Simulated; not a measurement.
# AlP (F-43m): a series of runs

One crystal, AlP, is run at these levels: PBEsol; tasks: single point, equation of state.

Program: an electronic-structure code. These are calculated values, not measurements. Logs are shortened: lines on timing, memory, paths and dates and some standing lists are left out, and cuts for length are marked.

## (1) The crystal as given

Symmetry: F-43m, No. 216, cubic system. The conventional cell has a = 5.451 Å, b = 5.451 Å, c = 5.451 Å, α = 90.00°, β = 90.00°, γ = 90.00°. P (site symmetry -43m) has 4 Al at 2.36 Å as nearest neighbours. Al (site symmetry -43m) has 4 P at 2.36 Å as nearest neighbours.

## (2) Single point, PBEsol, 19.03 Å³/atom (volume scaled by 0.94)

Contents of input.yaml:

```yaml
crystal:
  lattice:
    - [0.0, 2.6698619393, 2.6698619393]
    - [2.6698619393, 0.0, 2.6698619393]
    - [2.6698619393, 2.6698619393, 0.0]
  atoms:
    - { symbol: P, position: [0.75, 0.75, 0.75] }
    - { symbol: Al, position: [0.0, 0.0, 0.0] }
kpoints:
  mp_grid: { grid: [8, 8, 8] }
scf:
  occupations: { method: fermi_dirac, width: 0.05 }
hamiltonian:
  xc: pbesol
  pseudopotentials: { kind: all_electron, lapw: { basis_error: 0.001 } }
output:
  forces: true
  stress: true
  eigenvalues: true
```

Potentials or basis: all-electron LAPW, scalar-relativistic.

Command:

```
dft run input.yaml --threads 1 --pin off --max-ram 3072MiB --backend cpu --events-out ev --progress --plain --runs-dir out
```

Log:

```text
Warning: RAYON_NUM_THREADS=1 ignored (pool sized by the plan → 1); use --threads N
LAPW: plane waves up to 7.793 Å⁻¹, error target 1.0e-3 eV per atom; small_component_spin mean_spin; Al in spheres of 1.186 Å, 11 of its electrons in bands, Dirac shells []; P in spheres of 1.126 Å, 13 of its electrons in bands, Dirac shells [] (how accurate: hamiltonian.pseudopotentials.lapw.basis_error, Limitations)
Engine: dft, aarch64-unknown-linux-gnu
Pseudopotentials: kind: all_electron
Pseudopotential: P, LAPW, valence charge 13, lapw/all_electron/scalar/gaussian/P, Koelling and Harmon's equation, gaussian nucleus
Pseudopotential: Al, LAPW, valence charge 11, lapw/all_electron/scalar/gaussian/Al, Koelling and Harmon's equation, gaussian nucleus
Functional definition: PBEsol
  exchange = pbesol_x
  correlation = pbesol_c
Crystal: 2 atoms, lattice volume = 38.062 Å³
Basis set: ecut = 231.3953425948707 eV, 307 PW (Γ), exchange–correlation at level 2
Bands: 16, of which v1, the nominal top of the filled ones, is band 12 counted from 1 (11 counted from 0)
Symmetry: 24 space group operations
Space group: F-43m (ITA 216), of the structure as read, at distance tolerance 3.4e-5 Å
k-points: 29 of 512 (time reversal used)
Non-local potential: P, projectors of the file, none
Non-local potential: Al, projectors of the file, none
Initial density: superposition of atomic densities (chi_scale 0.1, normalization cell, long waves kept (reshape's long-wave potential 0.00 eV rms))
Initial wavefunctions: plane waves of lowest kinetic energy (no species holds an atomic orbital)
Functional: x = pbesol(κ = 0.804, μ = 0.12345679012345678), c = pbesol(β = 0.046)
iter 1 solved again at ethr=5.02e-3 eV; its pass at ethr=1.00e-1 eV (dr2=1.21e0 eV) is discarded
SCF iter   1: F=—  HF=-15889.400559 eV  |F-HF|=—  |Δ(HF+E_count)|=         —  Δρ=4.73e-2  dr2=1.21e0  ethr=5.02e-3  ⟨swp⟩=2.0  Hψ=3364  notcnv=0
preconditioner: auto → none  [insulator: Δε(μ)=2.041 eV  Ē_g=10.552 eV  σ=0.050 eV  W_gap=1.00  n_scr=14 (ndim 8)  ℏωp=17.0 eV  f_vac=0.000  D(μ)=0.00/eV (n_scr^D=0)  ε∞_Penn≈3.6]
iter 2 solved again at ethr=3.06e-4 eV; its pass at ethr=5.02e-3 eV (dr2=7.33e-2 eV) is discarded
SCF iter   2: F=—  HF=-15889.033661 eV  |F-HF|=—  |Δ(HF+E_count)|=   3.67e-1  Δρ=1.58e-2  dr2=7.29e-2  ethr=3.06e-4  ⟨swp⟩=2.0  Hψ=2357  notcnv=0
SCF iter   3: F=—  HF=-15889.017163 eV  |F-HF|=—  |Δ(HF+E_count)|=         —  Δρ=5.68e-3  dr2=9.81e-3  ethr=3.04e-4  ⟨swp⟩=2.0  Hψ=1305  notcnv=0
the basis was enlarged: its passes take 593.0 KiB over the memory plan, 1 of 1 planned eigensolver slots
SCF iter   4: F=—  HF=-15889.015918 eV  |F-HF|=—  |Δ(HF+E_count)|=   1.25e-3  Δρ=4.84e-4  dr2=4.81e-5  ethr=4.09e-5  ⟨swp⟩=2.0  Hψ=1190  notcnv=0
SCF iter   5: F=—  HF=-15889.015934 eV  |F-HF|=—  |Δ(HF+E_count)|=   1.64e-5  Δρ=6.29e-5  dr2=8.71e-7  ethr=2.00e-7  ⟨swp⟩=2.9  Hψ=1254  notcnv=0
SCF iter   6: F=-15889.015934 eV  HF=-15889.015934 eV  |F-HF|=3.52e-8  |Δ(HF+E_count)|=   2.52e-7  Δρ=1.25e-5  dr2=3.41e-8  ethr=3.63e-9  ⟨swp⟩=2.9  Hψ=1243  notcnv=0
SCF 1 converged in 6 iterations: F = -15889.015934 eV  dr2 = 3.41e-8
SCF converged after 6 iterations
Free energy (F): -15889.015934 eV
Harris-Foulkes:  -15889.015934 eV  (|F-HF|=3.52e-8)
Internal energy: -15889.015934 eV  (E = F + TS)
E sigma→0 (E₀):  -15889.015934 eV
Entropy (-TS):   -0.000000 eV (-0.000 meV/atom)
Fermi energy:    7.645090 eV
--- Per-component energies (eV) ---
  E_band       = -1489.979026
  E_kinetic    = 15937.130477
  E_xc         = -1110.511493
  E_electrostatic = -30715.634917  (all electrons and nuclei)
  E_smearing   = -0.000000  (= −TS)
  E_closure    = 0.000000  (closes the sum)
  E_atoms      = -15878.092778  (free atoms, spherical and without spin; not in F)
  Σ components = -15889.015934   (vs F -15889.015934, Δ=0.00e0)
  Basis errors (estimates in eV, not in F): energy 4.8e-4 per atom: plane waves 4.4e-4 (2.6e-4 summed), levels above the bands 1.7e-59, relativity 2.7e-9, radial functions 4.4e-5, core shells 2.1e-13; eigenvalues (radial functions only) 1.2e-6; not estimated: angular momenta, meshes, grids; target (lapw.basis_error) 1.0e-3; muffin-tin radii Al 1.186 Å, P 1.126 Å
--- Forces (eV/Å), atoms counted from 1 ---
  atom   1  P      0.00000000    -0.00000000    -0.00000000
  atom   2  Al    -0.00000000     0.00000000    -0.00000000
  max |Σ_I F_I| component: 2.31e-17 eV/Å
--- Stress (GPa, compression-positive) ---
        7.224747       0.000000       0.000000
        0.000000       7.224747       0.000000
        0.000000       0.000000       7.224747
  P = ⅓ Tr σ = 7.2247 GPa (72.247 kbar)
--- Band table (eV; the first three rows and the last of 29) ---
  k-point 0: bands = ["-159.3604", "-110.0836", "-110.0836", "-110.0836", "-94.9391", "-56.6165", "-56.6165", "-56.6165", "-4.9420", "6.9846", "6.9846", "6.9846", "10.7466", "11.5756", "11.5756", "11.5756"]
  k-point 1: bands = ["-159.3604", "-110.0837", "-110.0837", "-110.0837", "-94.9391", "-56.6166", "-56.6165", "-56.6165", "-4.7549", "5.7170", "6.8252", "6.8252", "10.9658", "11.8787", "11.8787", "12.3157"]
  k-point 2: bands = ["-159.3604", "-110.0837", "-110.0837", "-110.0837", "-94.9391", "-56.6168", "-56.6166", "-56.6166", "-4.2248", "3.6505", "6.5126", "6.5126", "10.4861", "12.1647", "12.1647", "14.2570"]
  k-point 28: bands = ["-159.3604", "-110.0837", "-110.0837", "-110.0837", "-94.9390", "-56.6169", "-56.6169", "-56.6167", "-2.2701", "1.8679", "3.5028", "3.8934", "11.2128", "13.0587", "13.2038", "13.4970"]
```

Wall time 5.5 s (1 thread of Arm Neoverse V1, shared host); peak memory 0.23 GiB.

Results:

* Free energy: -15889.0159 eV
* Pressure: 7.2 GPa
* Band gap on the k mesh: 1.30 eV, indirect (least direct gap 3.57 eV)

## (3) Single point, PBEsol, 19.44 Å³/atom (volume scaled by 0.96)

input.yaml, as its differences from that of step 2:

```diff
@@ -2,5 +2,5 @@
   lattice:
-    - [0.0, 2.6698619393, 2.6698619393]
-    - [2.6698619393, 0.0, 2.6698619393]
-    - [2.6698619393, 2.6698619393, 0.0]
+    - [0.0, 2.6886644034, 2.6886644034]
+    - [2.6886644034, 0.0, 2.6886644034]
+    - [2.6886644034, 2.6886644034, 0.0]
   atoms:
```

Potentials or basis: all-electron LAPW, scalar-relativistic.

Command:

```
dft run input.yaml --threads 1 --pin off --max-ram 3072MiB --backend cpu --events-out ev --progress --plain --runs-dir out
```

Wall time 5.6 s (1 thread of Arm Neoverse V1, shared host); peak memory 0.23 GiB.

Results (log left out):

```yaml
Free_energy: -15889.0464 eV
Pressure: 4.9 GPa
Band_gap_on_the_k_mesh: 1.35 eV, indirect (least direct gap 3.57 eV)
```

## (4) Single point, PBEsol, 19.84 Å³/atom (volume scaled by 0.98)

input.yaml, as its differences from that of step 3:

```diff
@@ -2,5 +2,5 @@
   lattice:
-    - [0.0, 2.6886644034, 2.6886644034]
-    - [2.6886644034, 0.0, 2.6886644034]
-    - [2.6886644034, 2.6886644034, 0.0]
+    - [0.0, 2.7072075025, 2.7072075025]
+    - [2.7072075025, 0.0, 2.7072075025]
+    - [2.7072075025, 2.7072075025, 0.0]
   atoms:
```

Command:

```
dft run input.yaml --threads 1 --pin off --max-ram 3072MiB --backend cpu --events-out ev --progress --plain --runs-dir out
```

Run time: 5.5 s. Hardware: 1 thread of Arm Neoverse V1, shared host; peak memory 0.23 GiB.

It converged, with:

```
Free energy            : -15889.0658 eV
Pressure               : 2.8 GPa
Band gap on the k mesh : 1.39 eV, indirect (least direct gap 3.41 eV)
```

## (5) Single point, PBEsol, 20.25 Å³/atom

input.yaml, as its differences from that of step 4:

```diff
@@ -2,5 +2,5 @@
   lattice:
-    - [0.0, 2.7072075025, 2.7072075025]
-    - [2.7072075025, 0.0, 2.7072075025]
-    - [2.7072075025, 2.7072075025, 0.0]
+    - [0.0, 2.7255, 2.7255]
+    - [2.7255, 0.0, 2.7255]
+    - [2.7255, 2.7255, 0.0]
   atoms:
```

Command:

```
dft run input.yaml --threads 1 --pin off --max-ram 3072MiB --backend cpu --events-out ev --progress --plain --runs-dir out
```

It took 5.5 s on 1 thread of Arm Neoverse V1, shared host; peak memory 0.23 GiB.

The run converged. Its results:

```yaml
Free_energy: -15889.0750 eV
Pressure: 0.9 GPa
Band_gap_on_the_k_mesh: 1.43 eV, indirect (least direct gap 3.24 eV)
```

## (6) Single point, PBEsol, 20.65 Å³/atom (volume scaled by 1.02)

input.yaml, as its differences from that of step 5:

```diff
@@ -2,5 +2,5 @@
   lattice:
-    - [0.0, 2.7255, 2.7255]
-    - [2.7255, 0.0, 2.7255]
-    - [2.7255, 2.7255, 0.0]
+    - [0.0, 2.7435501949, 2.7435501949]
+    - [2.7435501949, 0.0, 2.7435501949]
+    - [2.7435501949, 2.7435501949, 0.0]
   atoms:
```

Potentials or basis: all-electron LAPW, scalar-relativistic.

Command:

```
dft run input.yaml --threads 1 --pin off --max-ram 3072MiB --backend cpu --events-out ev --progress --plain --runs-dir out
```

Wall time 6 s (1 thread of Arm Neoverse V1, shared host); peak memory 0.22 GiB.

The run converged. Its results:

- Free energy: -15889.0750 eV
- Pressure: -0.8 GPa
- Band gap on the k mesh: 1.47 eV, indirect (least direct gap 3.07 eV)

## (7) Single point, PBEsol, 21.06 Å³/atom (volume scaled by 1.04)

input.yaml, as its differences from that of step 6:

```diff
@@ -2,5 +2,5 @@
   lattice:
-    - [0.0, 2.7435501949, 2.7435501949]
-    - [2.7435501949, 0.0, 2.7435501949]
-    - [2.7435501949, 2.7435501949, 0.0]
+    - [0.0, 2.7613659551, 2.7613659551]
+    - [2.7613659551, 0.0, 2.7613659551]
+    - [2.7613659551, 2.7613659551, 0.0]
   atoms:
```

Command:

```
dft run input.yaml --threads 1 --pin off --max-ram 3072MiB --backend cpu --events-out ev --progress --plain --runs-dir out
```

Run time: 6.1 s. Hardware: 1 thread of Arm Neoverse V1, shared host; peak memory 0.23 GiB.

The run converged. Its results:

| Quantity | Value |
| --- | --- |
| Free energy | -15889.0669 eV |
| Pressure | -2.4 GPa |
| Band gap on the k mesh | 1.51 eV, indirect (least direct gap 2.91 eV) |

## (8) Single point, PBEsol, 21.46 Å³/atom (volume scaled by 1.06)

input.yaml, as its differences from that of step 7:

```diff
@@ -2,5 +2,5 @@
   lattice:
-    - [0.0, 2.7613659551, 2.7613659551]
-    - [2.7613659551, 0.0, 2.7613659551]
-    - [2.7613659551, 2.7613659551, 0.0]
+    - [0.0, 2.7789547475, 2.7789547475]
+    - [2.7789547475, 0.0, 2.7789547475]
+    - [2.7789547475, 2.7789547475, 0.0]
   atoms:
```

Command:

```
dft run input.yaml --threads 1 --pin off --max-ram 3072MiB --backend cpu --events-out ev --progress --plain --runs-dir out
```

Wall time 6 s (1 thread of Arm Neoverse V1, shared host); peak memory 0.22 GiB.

Results (log left out):

```
Free energy            : -15889.0513 eV
Pressure               : -3.8 GPa
Band gap on the k mesh : 1.54 eV, indirect (least direct gap 2.75 eV)
```

## (9) Equation of state, PBEsol

Potentials or basis: all-electron LAPW, scalar-relativistic.

This step only gathers the single runs of the series.

What came out:

```yaml
Equilibrium_volume: 20.45 Å³/atom
Bulk_modulus: 87 GPa
Pressure_derivative_of_the_bulk_modulus: 4.1
```

Energy against volume, from the lowest point:
```csv
volume (Å³/atom),energy (meV/atom)
19.031,29.56
19.436,14.31
19.841,4.64
20.246,0.04
20.651,0.00
21.056,4.09
21.461,11.90
```

Zero-point motion and thermal expansion aren't in these numbers.

## (10) For comparison

An earlier run on the cell as given: functional PBE; potentials or basis all-electron LAPW, scalar-relativistic; cutoff 218 eV (chosen from the basis error); basis error allowed 0.001 eV/atom; k mesh 8 × 8 × 8; occupations fermi-dirac, width 0.05 eV; no spin polarisation.

- Pressure: 2.7 GPa
- Band gap on the k mesh: 1.57 eV, indirect (least direct gap 3.34 eV)
- Loewdin charges: P -0.31; Al +0.37 e
